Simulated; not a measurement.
The system is MnSe.

```xyz
2
Lattice="0.0000 2.9100 2.9100 2.9100 0.0000 2.9100 2.9100 2.9100 0.0000" Properties=species:S:1:pos:R:3 pbc="T T T"
Se    4.3650    4.3650    4.3650
Mn    0.0000    0.0000    0.0000
```

Base run:

- Program: an electronic-structure code
- Functional: LDA
- Potentials or basis: built-in PAW
- Cutoff: 420 eV (not typed: the program's choice for these potentials)
- k mesh: 8 × 8 × 8
- Occupations: fermi-dirac, width 0.05 eV
- Spin: collinear spin, ferromagnetic start
- Starting moments: [0.0, 4.0] μB
- Hubbard terms: Mn d U = 3 eV

Its results: band gap on the k mesh 0.60 eV, direct; pressure 0.8 GPa; net moment 5.00 μB per cell; site moments Se +0.06; Mn +4.35 μB.

The run is repeated on the same cell with these changes: hubbard terms from Mn d U = 3 eV to Mn d U = 6 eV. What comes out?

Band gap on the k mesh 0.83 eV, direct; pressure 2.8 GPa; net moment 5.00 μB per cell; site moments Se +0.02; Mn +4.45 μB.

Caveats: the magnetic or orbital state may not be the lowest; a cell with one magnetic atom can't hold antiferromagnetic order, which such compounds often take; the PAW data sets come from PBE, with cores solved anew for the run's functional, which leaves a small shift of forces and pressure; the density of states is complete only up to the lowest level of the last band computed.

A k mesh can miss the band edges.

Two timed runs behind this (inputs of 2 atoms) took 8.6 s of wall time each, on 2 threads of Arm Neoverse V2. Launch command: `dft run input.yaml --threads 2 --pin off --max-ram 5632MiB --backend cpu --events-out ev --progress --plain --runs-dir out`. The hosts were shared, and the program was a development build.
